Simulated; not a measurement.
# Straining ZrH

Theory: DFT r2SCAN, scalar-relativistic, plane waves, PAW. Settings: 500 eV cutoff, 16×16×10 k-mesh, Gaussian smearing of 0.10 eV, no spin polarisation.

Starting point, cell and atoms relaxed:

```
CELL_PARAMETERS angstrom
3.24298 0.00000 0.00000
0.00000 3.24298 0.00000
0.00000 0.00000 4.98249
ATOMIC_POSITIONS crystal
Zr 0.00000 0.50000 0.00000
Zr 0.50000 0.00000 0.50000
H 0.00000 0.00000 0.75000
H 0.00000 0.00000 0.25000
```

Deformation: biaxial strain in the a-b plane, with the length and tilt of c and the atoms relaxed, all within the symmetry that the strain leaves. Energies are extrapolated to zero smearing.

| strain (%) | ΔE (meV/atom) | a (Å) | b (Å) | c (Å) |
| --- | --- | --- | --- | --- |
| -3.0 | 12.7 | 3.146 | 3.146 | 5.123 |
| -2.0 | 5.3 | 3.178 | 3.178 | 5.078 |
| -1.0 | 1.2 | 3.211 | 3.211 | 5.032 |
| +0.0 | 0.0 | 3.243 | 3.243 | 4.982 |
| +1.0 | 1.2 | 3.275 | 3.275 | 4.931 |
| +2.0 | 4.3 | 3.308 | 3.308 | 4.876 |
| +3.0 | 9.4 | 3.340 | 3.340 | 4.821 |

Question: What stiffness (1/V) d²E/dε² at zero strain does a cubic fit over all points give?

Answer: A cubic fit gives (1/V) d²E/dε² = 302 GPa at zero strain (twice the biaxial modulus).

Question: How does the free axis c answer a small strain?

Answer: Between the innermost points its strain is -1.02 times the applied one.

Wall times with 4 atoms in the input, where recorded: r2SCAN single point, 33 s; r2SCAN cell relaxation (6 runs), 2 to 3.1 min each. They ran on one thread of Arm Neoverse V1. Launch command: `dft run input.yaml --threads 1 --pin off --max-ram 2560MiB --backend cpu --events-out ev --progress --plain --runs-dir out`. This isn't a like-for-like benchmark. The hosts were shared, and the program was a development build.
